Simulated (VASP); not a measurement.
Fe2Si under changes of volume

One of the cells (10.787 Å³/atom); the others are scaled copies at fixed shape and fractional positions:

```xyz
6
Lattice="3.9258 0.0000 0.0000 -1.9629 3.3998 0.0000 0.0000 0.0000 4.8493" Properties=species:S:1:pos:R:3 pbc="T T T"
Fe    0.0000    0.0000    0.0000
Fe    0.0000    0.0000    2.4247
Fe    1.9629    1.1333    1.5563
Fe    0.0000    2.2665    3.2931
Si    0.0000    2.2665    0.8786
Si    1.9629    1.1333    3.9707
```

The cell comes from a database or a generator and needn't be the stable form of this composition.

| Item | Value |
| --- | --- |
| Program | VASP 6.6.1 |
| Functional | PBE |
| Potentials or basis | VASP PAW PBE potentials, release 64 (Fe, Si) |
| Cutoff | 520 eV |
| k mesh | 8 × 8 × 6 |
| Occupations | fermi-dirac, width 0.05 eV |
| Spin | collinear spin, ferromagnetic start |
| Starting moments | [3.0, 3.0, 3.0, 3.0, 0.0, 0.0] μB |

```tsv
volume (Å³/atom)	energy over the lowest point (meV/atom)	pressure (GPa)	moment (μB per cell)	largest force (eV/Å)
9.941	53.46	22.6	3.98	0.177
10.153	28.18	15.9	4.00	0.134
10.364	11.42	9.8	4.02	0.098
10.787	0.00	-0.6	4.08	0.052
10.999	3.82	-4.9	4.11	0.028
11.210	?	?	?	?
```

Task: What does the run at 11.210 Å³/atom give?

Result: Energy over the lowest point 13.09 meV/atom; pressure -8.8 GPa; moment 4.16 μB per cell; largest force 0.053 eV/Å.

Worked out: A Birch-Murnaghan fit of order 3 (a polynomial in V^(-2/3)) to the other rows has its minimum at 10.76 Å³/atom with B0 = V·E''(V) = 240 GPa and B' = 4.5 at fixed shape and positions, which overstates the stiffness. It gives 13.14 meV/atom at 11.210 Å³/atom, against the run's 13.09, and -dE/dV = -9.0 GPa, against -8.8. A straight line through the other rows of the moment, of slope 0.125 μB per Å³/atom, extrapolates to 4.13 μB, against the run's 4.16.

Energies are extrapolated to zero smearing.

Run times: 6 timed runs behind this (PBE equation of state; inputs of 6 atoms) needed 3.6 to 6.4 min of wall time each (median 4.6 min), on one MPI rank of Intel Xeon Platinum 8488C (Sapphire Rapids). Launch command: `mpirun -np 1 vasp_std > vasp.out`. The hosts were shared with other jobs.
